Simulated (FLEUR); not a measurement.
## InSe: equation of state with PBE

The system is InSe.

```
In Se
1.0
     2.00000    1.15470    8.44000
    -2.00000    1.15470    8.44000
     0.00000   -2.30940    8.44000
In Se
2 2
Direct
  0.88860 0.88860 0.88860
  0.00000 0.00000 0.00000
  0.17190 0.17190 0.17190
  0.38350 0.38350 0.38350
```

```json
{
 "Program": "FLEUR MaX-R8.1 (patched build s14)",
 "Task": "equation of state",
 "Functional": "PBE",
 "Potentials or basis": "all-electron",
 "Basis": "FLAPW",
 "Kmax": "3.8 1/bohr",
 "k mesh": "8 × 8 × 8",
 "Occupations": "fermi-dirac, width 0.05 eV",
 "Spin": "no spin polarisation"
}
```

```json
{
 "Equilibrium volume": "30.85 Å³/atom (rough: see the caveat)",
 "Bulk modulus at fixed shape and positions": "45 GPa (rough)"
}
```

Energy against volume, from the lowest point:
```
volume (Å³/atom)  energy (meV/atom)
          27.483              62.22
          28.068              40.60
          28.652              23.98
          29.237              11.98
          29.822               4.21
          30.406               0.00
```

Caveat: the minimum lies near or beyond the end of the volumes run; the plane-wave cutoff is short for the semicore states, which can make moduli rough; the cell was scaled at fixed shape and fractional positions, which overstates the stiffness of a crystal with free parameters, most of all of layers and chains.
